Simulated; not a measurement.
# Cu3Pd (Pm-3m): a series of runs, part 2 of 2

### 4 Band structure, HSEsol

File input:

```
crystal:
  lattice:
    - [3.69, 0.0, 0.0]
    - [0.0, 3.69, 0.0]
    - [0.0, 0.0, 3.69]
  atoms:
    - { symbol: Pd, position: [0.0, 0.0, 0.0] }
    - { symbol: Cu, position: [0.5, 0.5, 0.0] }
    - { symbol: Cu, position: [0.5, 0.0, 0.5] }
    - { symbol: Cu, position: [0.0, 0.5, 0.5] }
hamiltonian:
  xc:
    exchange: hjs_pbesol
    correlation: pbesol
    exx: { coeff: 0.25, omega: 0.207 }
  pseudopotentials: { kind: paw }
kpoints:
  mp_grid: { grid: [4, 4, 4] }
  band_path:
    path:
      - [[0.0, 0.0, 0.0], [0.0, 0.5, 0.0], [0.5, 0.5, 0.0], [0.0, 0.0, 0.0], [0.5, 0.5, 0.5], [0.0, 0.5, 0.0]]
      - [[0.5, 0.5, 0.0], [0.5, 0.5, 0.5]]
    npoints: 4
scf:
  occupations: { method: fermi_dirac, width: 0.05 }
  n_extra_bands: 10
output:
  forces: true
  stress: true
  eigenvalues: true
  fatbands: false
```

Potentials or basis: built-in PAW.

The program printed:

```text
Warning: output.stress: scf.convergence.dr2_threshold = 1e-7 eV (the SCF's general default) is looser than the 4e-10 eV advised for a printed stress (1e-10 eV for each atom of the cell: 4). What an SCF threshold leaves in a stress goes as its square root, and in the free energy as the threshold itself, and one threshold admits the most on a small cell: of the crystals measured, under no hybrid functional and no lock of the moments, on runs that ended without the residual-converged pass, on stresses that held no estimate of that error, the worst erred by over 100 MPa in a component at 1e-7 eV an atom and by under 5 at 1e-10. Set scf.convergence.dr2_threshold to 4e-10 eV or tighter. The threshold is an SCF's pass mark: one that does not reach it within its budget of iterations ends unconverged, or closes short of it on a stop that the run arms, and scf.convergence.dr2_threshold's page says what that costs each kind of run
Warning: output.stress: scf.exx.energy_threshold = 1e-6 eV is looser than the 4e-8 eV advised for a stress under a hybrid functional (1e-8 eV for each atom of the cell: 4). Every SCF of the exchange loop can meet its threshold on dr2 while the loop round them stops early: no threshold on dr2 bounds what that leaves in the stress. Set scf.exx.energy_threshold to 4e-8 eV or tighter. The threshold is the loop's pass mark: a loop that does not reach it within its budget of cycles ends unconverged, and scf.exx.energy_threshold's page has the law
scf.n_extra_bands = 10 over 38 filled bands (N_el = 75.0): the run solves 48 bands
GPUs: using 1 of 1 available (devices: 1).
Engine: dft, x86_64-unknown-linux-gnu
Pseudopotentials: kind: paw
Pseudopotential: Pd, paw, valence charge 18, recommended cutoff 420 eV (normal), Pd.paw
Pseudopotential: Cu, paw, valence charge 19, recommended cutoff 420 eV (normal), Cu.paw
Functional definition: unnamed
  parameter a_1 = 0.25
  parameter omega_1 = 0.207/angstrom
  exchange = pbe_x(mu = 0.12345679012345678) + (-a_1)*hjs_pbesol_x_sr(omega_1) + a_1*exact_x_sr(omega_1)
  correlation = pbe_c(beta = 0.046)
device memory: the entry about to start is reckoned to put 0.8 GiB on a device that reports 46.4 GiB free (of which the cap on the GPU budget leaves the run 18.0 GiB)
GPU FFT provider: cuFFT
GPU libraries: cuBLAS 13.8.2, cuFFT 12.4.0, cuSOLVER 12.3.4
[... 93 lines left out ...]
  E_band       = -1415.084567
  E_kinetic    = 1421.367752
  E_local      = -14120.561842  (includes V_loc(G=0)·N_el)
  E_nonlocal   = 1436.743141
  E_hartree    = 6205.774890
  E_xc         = -347.596595
  E_vxc        = -440.965394  (∫ρ·V_xc dr)
  E_exx        = -397.907632  (= α·E_x^exact, valence–valence)
  E_paw        = -8336.240361  (= ΣΔE_a)
  E_vpaw       = -1327.399080  (= ΣTr[D̂ρ^β])
  E_aug_tail   = 0.000816  (compensation charges beyond the density's cutoff)
  E_ewald      = -12583.404094
  E_core_change = -0.573470  (= ΣΔE_core)
  E_smearing   = -0.018292  (= −TS)
  E_closure    = -0.000000  (closes the sum)
  Σ components = -26722.415688   (vs F -26722.415688, Δ=0.00e0)
--- Forces (eV/Å), atoms counted from 1 ---
  atom   1  Pd    -0.00000000    -0.00000000     0.00000000
  atom   2  Cu     0.00000000     0.00000000     0.00000000
  atom   3  Cu     0.00000000    -0.00000000    -0.00000000
  atom   4  Cu     0.00000000    -0.00000000    -0.00000000
  max |Σ_I F_I| component: 1.37e-28 eV/Å
--- Stress (GPa, compression-positive) ---
       -3.325592       0.000000       0.000000
       -0.000000      -3.325592       0.000000
       -0.000000      -0.000000      -3.325592
  P = ⅓ Tr σ = -3.3256 GPa (-33.256 kbar)
--- Band table (eV; the first three rows and the last of 10) ---
  k-point 0: bands = ["-100.6986", "-100.6861", "-100.6861", "-71.7171", "-56.6466", "-56.6466", "-56.6466", "-56.5836", "-56.5836", "-56.5836", "-56.5682", "-56.5682", "-56.5682", "-36.1286", "-36.1286", "-36.1286", "7.5276", "10.5954", "10.5954", "11.2991", "11.2991", "11.2991", "11.3235", "13.0477", "13.0477", "13.0477", "13.9287", "13.9287", "14.3999", "14.6786", "14.6786", "14.6786", "15.1656", "15.1656", "15.8556", "15.8556", "15.8556", "19.5985", "19.5985", "19.5985", "26.2997", "26.5152", "26.5152", "30.2985", "30.2985", "30.2985", "32.6203", "32.6203"]
  k-point 1: bands = ["-100.6970", "-100.6876", "-100.6860", "-71.7171", "-56.6420", "-56.6420", "-56.6373", "-56.5849", "-56.5849", "-56.5838", "-56.5771", "-56.5715", "-56.5715", "-36.1329", "-36.1287", "-36.1287", "8.3690", "10.8973", "10.9544", "11.5296", "11.5867", "11.6064", "11.6064", "12.7923", "13.2748", "13.2748", "13.7275", "13.9432", "13.9432", "14.0027", "14.1887", "14.6731", "14.7578", "14.9448", "14.9602", "14.9602", "15.8295", "16.6897", "21.5325", "21.5325", "26.4222", "26.4450", "28.7798", "28.7798", "29.1298", "30.1795", "30.6898", "32.7146"]
  k-point 2: bands = ["-100.6943", "-100.6902", "-100.6861", "-71.7170", "-56.6366", "-56.6366", "-56.6237", "-56.5901", "-56.5873", "-56.5873", "-56.5842", "-56.5742", "-56.5742", "-36.1368", "-36.1287", "-36.1287", "10.3205", "10.3959", "11.4233", "11.9714", "12.0257", "12.3244", "12.3853", "12.3853", "12.7108", "12.7108", "13.5945", "13.6814", "13.7866", "13.7866", "13.8107", "14.1224", "14.1439", "14.1439", "14.6678", "14.7291", "14.7661", "15.8049", "24.9033", "24.9033", "25.1618", "25.1618", "26.2935", "26.5765", "28.3488", "28.8193", "35.6567", "35.6567"]
  k-point 9: bands = ["-100.6901", "-100.6901", "-100.6901", "-71.7164", "-56.6804", "-56.6169", "-56.6169", "-56.6169", "-56.5958", "-56.5958", "-56.5592", "-56.5592", "-56.5592", "-36.1370", "-36.1370", "-36.1370", "10.6067", "10.6067", "10.6067", "11.4709", "12.9620", "12.9620", "12.9753", "12.9753", "12.9753", "12.9801", "12.9801", "12.9801", "14.5001", "14.5001", "14.5001", "15.1980", "15.1980", "15.1980", "15.4700", "15.4700", "16.3439", "17.0607", "17.0607", "17.0607", "22.8120", "22.8120", "22.8120", "23.4680", "37.6319", "37.6319", "37.6319", "38.0380"]
```

Wall time 47 s (1 × NVIDIA H100 80GB HBM3 with 2 threads of AMD EPYC 7R13 (Zen 3), shared host); peak memory 1.9 GiB.

Results:

* Free energy: -26722.4157 eV
* Pressure: -3.3 GPa
* Band gap on the k mesh: none (metal or under the smearing width)

Levels at the corners of the path, in eV from the Fermi level:
| point | band 33 | band 34 | band 35 | band 36 | band 37 | band 38 | band 39 | band 40 | band 41 | band 42 |
| --- | --- | --- | --- | --- | --- | --- | --- | --- | --- | --- |
| Γ | -1.64 | -1.64 | -0.95 | -0.95 | -0.95 | 2.80 | 2.80 | 2.80 | 9.50 | 9.71 |
| X | -2.66 | -2.66 | -2.13 | -2.07 | -2.04 | -1.00 | 8.10 | 8.10 | 8.36 | 8.36 |
| M | -2.86 | -2.53 | -2.38 | -2.38 | -0.09 | -0.09 | 1.39 | 1.57 | 10.60 | 12.01 |
| Γ | -1.64 | -1.64 | -0.95 | -0.95 | -0.95 | 2.80 | 2.80 | 2.80 | 9.50 | 9.71 |
| R | -1.60 | -1.60 | -1.33 | -1.33 | -0.46 | 0.26 | 0.26 | 0.26 | 6.01 | 6.01 |
| X | -2.66 | -2.66 | -2.13 | -2.07 | -2.04 | -1.00 | 8.10 | 8.10 | 8.36 | 8.36 |
| M | -2.86 | -2.53 | -2.38 | -2.38 | -0.09 | -0.09 | 1.39 | 1.57 | 10.60 | 12.01 |
| R | -1.60 | -1.60 | -1.33 | -1.33 | -0.46 | 0.26 | 0.26 | 0.26 | 6.01 | 6.01 |

Caveat: the k mesh is coarse (spacing up to 0.43 Å⁻¹), so the values aren't converged, least of all with exact exchange; the pressure holds a Pulay correction of +0.3 GPa for the finite cutoff; the PAW data sets come from PBE, with cores solved anew for the run's functional, which leaves a small shift of forces and pressure; the thresholds are loose for stress.

### 5 Summary

| level | gap on the mesh (eV) | pressure (GPa) |
| --- | --- | --- |
| HSE06 | none | 2.6 |
| HSE03 | none | 2.8 |
| HSEsol | none | -3.3 |

Alike in all rows: task band structure; potentials or basis built-in PAW; no spin polarisation; cell as given; k mesh 4 × 4 × 4; cutoff (eV) 420; smearing fermi-dirac 0.05 eV; the mesh is coarse, so values aren't converged.

Caveats: all runs use coarse meshes; the PAW data sets come from PBE, with cores solved anew for the run's functional, which leaves a small shift of forces and pressure; the thresholds are loose for stress.

Total energies depend on the potentials used, so only differences within one code and one set of settings carry meaning.
